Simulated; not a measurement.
Crystal: LaNiC2.

```xyz
4
Lattice="3.9968 0.0000 0.0000 0.0000 2.2694 3.0597 0.0000 -2.2694 3.0597" Properties=species:S:1:pos:R:3 pbc="T T T"
La    0.0000    0.0000    0.0033
Ni    1.9984    0.0000    3.7425
C     1.9984   -0.6792    1.8447
C     1.9984    0.6792    1.8447
```

The cell is a database's computed one.

```yaml
Program: an electronic-structure code
Task: relaxation of cell and atoms
Functional: PBE
Dispersion: D4
Potentials_or_basis: built-in PAW
Cutoff: "420 eV (not typed: the program's choice for these potentials)"
k_mesh: 7 × 7 × 7
Occupations: fermi-dirac, width 0.05 eV
Spin: collinear spin, ferromagnetic start
Starting_moments: "[0.0, 1.0, 0.0, 0.0] μB"
```

At the start: volume 13.88 Å³/atom.

Where does the relaxation end?

It ends after 6 steps and the volume is 13.65 Å³/atom (-1.6 %); space group Amm2 (No. 38, to 0.05 Å); moment 0.00 μB per cell.

Step by step:
```csv
step,energy change (eV),largest force (eV/Å),volume (Å³)
1,0.0000,0.1417,55.51
2,-0.0086,0.0848,54.71
3,-0.0090,0.0698,54.66
4,-0.0091,0.0226,54.61
5,-0.0092,0.0034,54.60
6,-0.0081,0.0038,54.60
```

Final structure:
```yaml
crystal:
  lattice:
    - [3.94331, 0.00000, 0.00000]
    - [0.00000, 2.27342, 3.04549]
    - [0.00000, -2.27342, 3.04549]
  atoms:
    - { symbol: La, position: [0.00000, 0.00033, 0.00033] }
    - { symbol: Ni, position: [0.50000, 0.61157, 0.61157] }
    - { symbol: C, position: [0.50000, 0.15161, 0.45149] }
    - { symbol: C, position: [0.50000, 0.45149, 0.15161] }
```

Caveat: the plane-wave basis is chosen anew once the cell has moved, so the energies of steps on either side of that aren't comparable; pairwise dispersion overbinds metals, which lowers pressure and volume; the starting moments weren't kept.

Cost: the PBE+D4 cell relaxation behind this (4 atoms in its input) took 49 s of wall time on 2 threads of AMD EPYC 9R14 (Zen 4), with a peak memory of 0.6 GiB. Launch command: `dft run input.yaml --threads 2 --pin off --max-ram 5632MiB --backend cpu --events-out ev --progress --plain --runs-dir out`. The host was shared, so the time is rough. The program was a development build.
